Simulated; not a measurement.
# EuIrGe3

The computed numbers are results of PBE, scalar-relativistic (collinear spin) in a plane-wave PAW code at 420 eV, Γ-centred 10×10×10 mesh, 0.05 eV Gaussian smearing. The datasets are the program's generated set soft_2.

```yaml
crystal:
  lattice:
    - [-2.22767, 2.22767, 5.06756]
    - [2.22767, -2.22767, 5.06756]
    - [2.22767, 2.22767, -5.06756]
  atoms:
    - { symbol: Eu, position: [0.00196, 0.00196, 0.00000] }
    - { symbol: Ge, position: [0.24341, 0.74341, 0.50000] }
    - { symbol: Ge, position: [0.74341, 0.24341, 0.50000] }
    - { symbol: Ge, position: [0.58532, 0.58532, 0.00000] }
    - { symbol: Ir, position: [0.34849, 0.34849, 0.00000] }
```

The chain of runs began from a structure of the Materials Project database, expanded in volume; all values here are this work's own. Such entries can be computed or ordered models and not known phases.

Magnetic state: ferromagnetic, site spin moments Eu 6.69 μB.

The run above is the reference. The same cell was run again with other input settings; several of them aren't fit for production, so the rows show the settings' effect and aren't properties of the material.

| keys changed | outcome | ΔE (meV/atom) | P (GPa) | gap on the mesh (eV) | cell moment (μB) | largest force component (eV/Å) | SCF iterations | rough core-seconds | new warnings |
| --- | --- | --- | --- | --- | --- | --- | --- | --- | --- |
| none (reference) | converged | 0.0 | 0.0 | metal | 6.74 | 0.003 | – | – | – |
| kpoints.mp_grid.grid: [10, 10, 10] → [8, 8, 8] | converged | 0.2 | 0.1 | metal | 6.77 | 0.022 | 13 | 140 | – |
| basis.xc_grid: 3; hamiltonian.xc: "pbe" → "rpbe" | converged | – | 2.4 | metal | 6.74 | 0.062 | 13 | 190 | – |
| scf.initial_density.chi_scale: 0.0; scf.occupations.width: 0.05 → null; scf.occupations.method: "gaussian" → "tetrahedron_uncorrected" | converged | 4.6 | 0.1 | metal | 6.75 | 0.012 | 19 | 270 | band table not solved further |
| scf.mixing.preconditioner: "local_kerker" | converged | 0.0 | 0.0 | metal | 6.74 | 0.003 | 12 | 170 | – |
| basis.ecutrho_ratio: 4 → 9; accuracy: "medium" | converged | 0.0 | 0.0 | metal | 6.74 | 0.003 | 13 | 220 | – |

ΔE is the energy with the smearing extrapolated to zero. It is left out where the change alters the Hamiltonian or the spin treatment. The varied runs start from atomic densities (corrected by the program's trained start where that serves), with the default search for lower states unless a row changes it, while the reference went on from a saved state, so a magnet may end in another state whatever the setting.

(1) What happens with these changes: basis.ecutwfc: 420 → "200 eV"; accuracy: "low"; scf.lower_state_search: "standard"?

(2) What happens with these changes: hamiltonian.pseudopotentials: {"kind": "paw", "source": "jth"}; accuracy: "medium"?

Answers:

(1) outcome converged, ΔE (meV/atom) 9119.9, P (GPa) 2.5, gap on the mesh (eV) metal, cell moment (μB) 6.93, largest force component (eV/Å) 1.094, SCF iterations 13, rough core-seconds 80, new warnings cutoff below recommended.

(2) outcome converged, P (GPa) 0.2, gap on the mesh (eV) metal, cell moment (μB) 6.70, largest force component (eV/Å) 0.022, SCF iterations 15, rough core-seconds 230, new warnings cutoff below recommended; radial quadrature taken.

Other pseudopotential files need their own cutoff; where it is too low, pressure and moments show the cutoff and not the files.

1 further run (cut off, refused for memory, with changed atoms or starts, or in doubt) is left out.

Of the reference: Without a U the 4f levels of Eu lie too near the Fermi level, so their share of the states there, and what hangs on it, is overstated. No spin–orbit coupling, a notable omission for heavy elements. The run wasn't fully tested for a lower electronic state. Site moments are of spin, integrated over atomic spheres.

Hardware for the timed runs behind this: 4 threads of Arm Neoverse V2. The hosts were shared with other jobs. The program was a development build.
